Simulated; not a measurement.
A run of the program is set up as follows.

input.yaml

```yaml
crystal:
  lattice:
    - [3.8288137933, 0.0, 0.0]
    - [0.0, 3.8288137933, 0.0]
    - [0.0, 0.0, 3.8288137933]
  atoms:
    - { symbol: Sr, position: [0.0, 0.0, 0.0] }
    - { symbol: Fe, position: [0.5, 0.5, 0.5], spin: 3.0 }
    - { symbol: O, position: [0.5, 0.5, 0.0] }
    - { symbol: O, position: [0.5, 0.0, 0.5] }
    - { symbol: O, position: [0.0, 0.5, 0.5] }
kpoints:
  mp_grid: { grid: [7, 7, 7] }
  band_path:
    path:
      - [0.0, 0.0, 0.0]
      - [0.0, 0.5, 0.0]
      - [0.5, 0.5, 0.0]
      - [0.0, 0.0, 0.0]
      - [0.5, 0.5, 0.5]
      - [0.0, 0.5, 0.0]
    npoints: 8
scf:
  occupations: { method: fermi_dirac, width: 0.05 }
hamiltonian:
  xc: pbesol
  pseudopotentials: { kind: all_electron, lapw: { basis_error: 0.002 } }
magnetization:
  spin_polarized: true
output:
  forces: true
  stress: true
  eigenvalues: true
```

Potentials or basis: all-electron LAPW, scalar-relativistic.

Run with:

```sh
$ dft run input.yaml --threads 4 --pin off --max-ram 14336MiB --backend cpu --events-out ev --progress --plain --runs-dir out
```

Estimate the band gap along the path.

none (metal or under the smearing width).

What does it give for the pressure?

-6.2 GPa.

Predict the absolute moment.

3.42 μB per cell.

Levels at the corners of the path, in eV from the Fermi level:
Spin up:
| point | band 32 | band 33 | band 34 | band 35 | band 36 | band 37 | band 38 | band 39 | band 40 | band 41 |
| --- | --- | --- | --- | --- | --- | --- | --- | --- | --- | --- |
| Γ | -2.04 | -2.04 | -2.04 | -1.27 | -1.27 | -1.27 | 4.95 | 4.95 | 5.96 | 7.72 |
| X | -2.08 | -1.79 | -1.79 | -0.88 | -0.88 | 0.58 | 6.94 | 7.18 | 7.88 | 9.34 |
| M | -1.46 | -1.16 | -1.16 | -0.92 | -0.91 | 2.79 | 7.73 | 7.94 | 9.36 | 9.36 |
| Γ | -2.04 | -2.04 | -2.04 | -1.27 | -1.27 | -1.27 | 4.95 | 4.95 | 5.96 | 7.72 |
| R | -1.01 | -0.83 | -0.83 | -0.83 | 2.80 | 2.80 | 6.61 | 6.61 | 6.61 | 9.67 |
| X | -2.08 | -1.79 | -1.79 | -0.88 | -0.88 | 0.58 | 6.94 | 7.18 | 7.88 | 9.34 |
Spin down:
```tsv
point	band 28	band 29	band 30	band 31	band 32	band 33	band 34	band 35	band 36	band 37
Γ	-1.67	-1.67	-1.01	-1.01	-1.01	-0.69	-0.69	-0.69	0.48	0.48
X	-3.15	-3.09	-2.56	-1.53	-1.53	-0.63	0.49	1.08	1.08	2.51
M	-3.65	-3.59	-2.07	-2.07	-0.52	0.99	0.99	1.12	1.34	4.42
Γ	-1.67	-1.67	-1.01	-1.01	-1.01	-0.69	-0.69	-0.69	0.48	0.48
R	-4.40	-4.40	-0.43	-0.43	-0.43	1.36	1.36	1.36	4.43	4.43
X	-3.15	-3.09	-2.56	-1.53	-1.53	-0.63	0.49	1.08	1.08	2.51
```

Caveat: a cell with one magnetic atom can't hold antiferromagnetic order, which such compounds often take; semilocal functionals often make such compounds metallic where correlation or magnetic order opens a gap, which also shifts bond lengths.

The PBEsol band structure behind this (5 atoms in its input) took 17 s (wall time) on 4 threads of Intel Xeon Platinum 8375C (Ice Lake), with a peak memory of 0.67 GiB. The host was shared, so the time is rough. The program was a development build.
